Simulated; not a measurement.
**AlCu3 (Pmmn)**

Level of theory: DFT PBE, scalar-relativistic, plane waves, PAW.

Cutoff 420 eV; k points 10×8×8 on the computed 8-atom cell (Γ-centred); Gaussian smearing, width 0.10 eV; no spin polarisation.

The structure is relaxed at this level of theory with its symmetry kept, and needn't be the ground state of this composition.

Space group Pmmn (No. 59), orthorhombic, a = 4.236 Å, b = 5.209 Å, c = 4.532 Å. Al is surrounded by 12 Cu at 2.60–2.62 Å; Cu on a site of symmetry mm2 has 4 Al at 2.60 Å and 8 Cu at 2.60–2.62 Å; Cu on a site of symmetry m is surrounded by 8 Cu at 2.59–2.62 Å and 4 Al at 2.60–2.62 Å.

| Quantity | Value |
| --- | --- |
| Volume per atom | 12.50 Å³ |
| Formation energy from the elements' standard states (uncorrected) | -0.192 eV/atom |
| Kohn–Sham band gap | none (metal) |
| Density of states at the Fermi level | 2.8 states/eV per cell |
| Orbital (Löwdin) character within 0.5 eV of the Fermi level | Al 3p 36 %, Cu 3d 25 %, Cu 4s 16 %, Al 3s 8 %, unprojected 15 % |
| Bulk modulus | 133 GPa |
| Its pressure derivative | 4.8 |
| Bader charge by site (e) | Al (2 in the cell) 1.42, Cu (2 in the cell) -0.48, Cu (4 in the cell) -0.47 |

It was relaxed from a Materials Project cell. Löwdin shares on free-atom orbitals overweight diffuse shells.

Wall times with 8 atoms in the input, where recorded: PBE single point, 4.2 min; PBE cell relaxation, 8.5 min. They ran on one thread of Intel Xeon Platinum 8259CL (Skylake/Cascade Lake). The times give a sense of scale, and aren't a controlled comparison. The hosts were shared, so the times are rough. The program was a development build.
